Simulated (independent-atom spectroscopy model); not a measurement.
# Simulated characterisation of Tl₉SbTe₆

Density 8.384 g/cm³ (from a DFT-relaxed cell); formula mass 2730 g/mol; mass fractions Tl 67.5 %, Sb 4.5 %, Te 28.1 %.

**Electron mean free paths.** Calculated: TPP-2M for λ, Dirac partial waves of free atoms for elastic scattering, and the effective attenuation length L = λ(1 − 0.738 ω), ω being the single-scattering albedo. The TPP-2M gap parameter is set to 0, which shortens the paths if the solid is an insulator. Both formulas are extrapolated above 2 keV.

TPP-2M valence count per formula unit: 68; free-electron plasmon energy 13.2 eV.

```csv
energy (eV),inelastic λ (nm),elastic (nm),transport (nm),albedo,attenuation length (nm)
200,0.827,0.512,2.31,0.264,0.666
498,1.47,0.836,3.16,0.317,1.12
500,1.47,0.838,3.16,0.317,1.13
815,2.09,1.08,4.40,0.322,1.59
1200,2.79,1.30,6.21,0.310,2.15
1400,3.14,1.40,7.23,0.303,2.44
3000,5.75,2.05,17.4,0.249,4.69
5000,8.73,2.70,33.9,0.205,7.41
```

**Photoelectron survey.** Peak areas are calculated for a homogeneous solid (computed cross sections, dipole angular factors, TPP-2M paths, tabulated binding energies of the elements, no chemical shifts). The TPP-2M gap parameter is set to 0, which shortens the paths if the solid is an insulator. At this photon energy non-dipole terms are ignored and TPP-2M is extrapolated. Listed are full shells bound by more than 14 eV, with kinetic energy above 150 eV and area above 1 % of the strongest (a doublet is listed only if both partners pass the cuts on binding and kinetic energy, and then whole if its stronger partner passes 1 %); Auger lines and the 2s levels of N, O and F are left out, and shallow levels are bands in real solids.

Conditions: photon energy 2984.3 eV, 90° between source and analyser.

```csv
binding energy (eV),assignment,relative intensity
40.4,Te 4d5/2,3.5
41.9,Te 4d3/2,2.5
73.5,Tl 5p3/2,7.5
94.6,Tl 5p1/2,3.6
95.6,Sb 4p,1.5
103.3,Te 4p,9.9
117.8,Tl 4f7/2,19.9
122.2,Tl 4f5/2,16.0
136.0,Tl 5s,3.4
169.4,Te 4s,3.5
385.0,Tl 4d5/2,51.8
405.7,Tl 4d3/2,37.0
528.2,Sb 3d5/2,3.3
537.5,Sb 3d3/2,2.4
573.0,Te 3d5/2,22.2
583.4,Te 3d3/2,15.7
609.5,Tl 4p3/2,34.2
720.5,Tl 4p1/2,14.7
766.4,Sb 3p3/2,4.4
812.7,Sb 3p1/2,2.3
820.8,Te 3p3/2,27.8
846.2,Tl 4s,11.7
870.8,Te 3p1/2,14.2
940.0,Sb 3s,1.9
1006.0,Te 3s,11.6
2389.0,Tl 3d5/2,100.0
2485.0,Tl 3d3/2,60.6
```
